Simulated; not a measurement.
AgO, DFT, PBE, all-electron PAW with datasets made for the crystal, scalar-relativistic, run on 1 thread of Arm Neoverse V2 on a shared host.

The geometry is COD entry 1509488, unchecked; take it as a test cell.

Command: `dft run input.yaml --threads 1 --pin off --max-ram 4096MiB --backend cpu --events-out ev --progress --plain --runs-dir out`

```yaml
crystal:
  lattice:
    - [2.926, -1.739, 0.0]
    - [2.926, 1.739, 0.0]
    - [-1.65238, 0.0, 5.24067]
  atoms:
    - { symbol: Ag, position: [0.0, 0.5, 0.0] }
    - { symbol: Ag, position: [0.5, 0.0, 0.5] }
    - { symbol: O, position: [0.916, 0.084, 0.25] }
    - { symbol: O, position: [0.084, 0.916, 0.75] }
kpoints:
  mp_grid: { grid: [9, 9, 5] }
  band_path:
    path:
      - [0.0, 0.0, 0.0]
      - [-0.3470848968, 0.3470848968, 0.0]
      - [-0.6529151032, -0.3470848968, 0.0]
      - [-0.5, -0.5, 0.0]
      - [0.0, 0.0, 0.0]
      - [-0.5, -0.5, 0.5]
      - [-0.6840058497, -0.3159941503, 0.5]
      - [-0.3159941503, 0.3159941503, 0.5]
      - [0.0, 0.0, 0.5]
    npoints: 8
scf:
  occupations: { method: fermi_dirac, width: 0.02 }
hamiltonian:
  xc: pbe
  pseudopotentials: { kind: all_electron, datasets: crystal }
output:
  forces: true
  stress: true
  eigenvalues: true
  efg: { contact_densities: true }
```

Problem. How large is the problem that the program sets up?

Solution. 115 irreducible k-points, 1259 plane waves at Γ, 21 bands.

Problem. About how long does it take, and how much memory does it use?

Solution. 45 s of wall time for 10 SCF iterations, with a peak of 1 GiB. Times on shared machines scatter by tens of per cent.

Problem. And the same cell and mesh by full-potential LAPW, asked for forces, stress, eigenvalues, fatbands, populations, dos and the same band path, on the same hardware?

Solution. 2.7 min, peak memory 1.1 GiB.

Problem. And the same cell and mesh by frozen-core PAW, asked for forces, stress, eigenvalues, efg, populations, bader, dos, write_density, write_potential, elf and the same band path, on the same hardware?

Solution. 39 s, peak memory 0.44 GiB.
